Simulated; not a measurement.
## K₂HfF₆: what a change does to the field gradients

Base: a computed structure from the Materials Project (it need not be an observed phase) whose atoms were relaxed with PBE, the cell held.

```
K Hf F
1.0
     3.26160   -5.66771    0.00000
     3.26160    5.66771    0.00000
    -0.10965    0.00000    6.83013
K Hf F
4 2 12
Direct
  0.63703 0.32568 0.49846
  0.67432 0.36297 0.00154
  0.32568 0.63703 0.99846
  0.36297 0.67432 0.50154
  0.94980 0.05020 0.25000
  0.05020 0.94980 0.75000
  0.13131 0.92987 0.45196
  0.07013 0.86869 0.04804
  0.86869 0.07013 0.54804
  0.92987 0.13131 0.95196
  0.00479 0.61023 0.72558
  0.38977 0.99521 0.77442
  0.71857 0.69484 0.27751
  0.30516 0.28143 0.22249
  0.28143 0.30516 0.72249
  0.69484 0.71857 0.77751
  0.61023 0.00479 0.22558
  0.99521 0.38977 0.27442
```

Atom numbers follow the list; atoms alike are taken as one site, whose name carries the number of the first.

Level of theory: DFT, PBE, plane waves and PAW, scalar-relativistic, 420 eV cutoff, Γ-centred 4×4×3 k-points, Fermi–Dirac smearing 0.02 eV.

Task: Variant: z compressed by 2 %, ions relaxed. What happens to the gradients (10²¹ V/m²)?

Result: 

```json
{"site": "K", "atoms": "1, 2, 3, 4", "V_zz base": "-1.10", "η base": "0.18", "V_zz variant": "-0.89", "η variant": "0.76"}
{"site": "Hf", "atoms": "5, 6", "V_zz base": "21.9", "η base": "0.96", "V_zz variant": "-17.99", "η variant": "0.84"}
{"site": "F7", "atoms": "7, 8, 9, 10", "V_zz base": "5.61", "η base": "0.86", "V_zz variant": "5.20", "η variant": "0.86"}
{"site": "F11", "atoms": "11, 12, 17, 18", "V_zz base": "5.48", "η base": "0.42", "V_zz variant": "5.50", "η variant": "0.40"}
{"site": "F13", "atoms": "13, 14, 15, 16", "V_zz base": "4.93", "η base": "0.81", "V_zz variant": "4.78", "η variant": "0.95"}
```

The largest change of V_zz along a kept axis is on F7, from 5.61 to 5.20. The whole tensor moves most on Hf, by 5.69 along its most changed direction. In per cent, |V_zz| changes by -19 on K, -7 to 0 on F (all sites that start above 0.5, bar those whose gradient vanishes or changes sign or whose main axis turns by over 40°). Where |V_zz| stays above 0.1 and the axes keep their order, η moves most on K, from 0.18 to 0.76. On Hf the largest principal value lies along another axis in the second run, so the two V_zz can't be compared directly.

Without spin–orbit coupling the gradients at and beside Hf can be off by some per cent, at some sites by more.
For the variant: At this changed cell the PBE pressure is 5 GPa.

Of two timed runs behind this (inputs of 18 atoms), the shorter needed 67 s of wall time and the longer 1.8 min, on 4 threads of Intel Xeon at 2.5 GHz (Skylake/Cascade Lake). Launch command: `dft run input.yaml --threads 4 --pin off --max-ram 8192MiB --backend cpu --events-out ev --progress --plain --runs-dir out`. The hosts were shared, and the program was a development build.
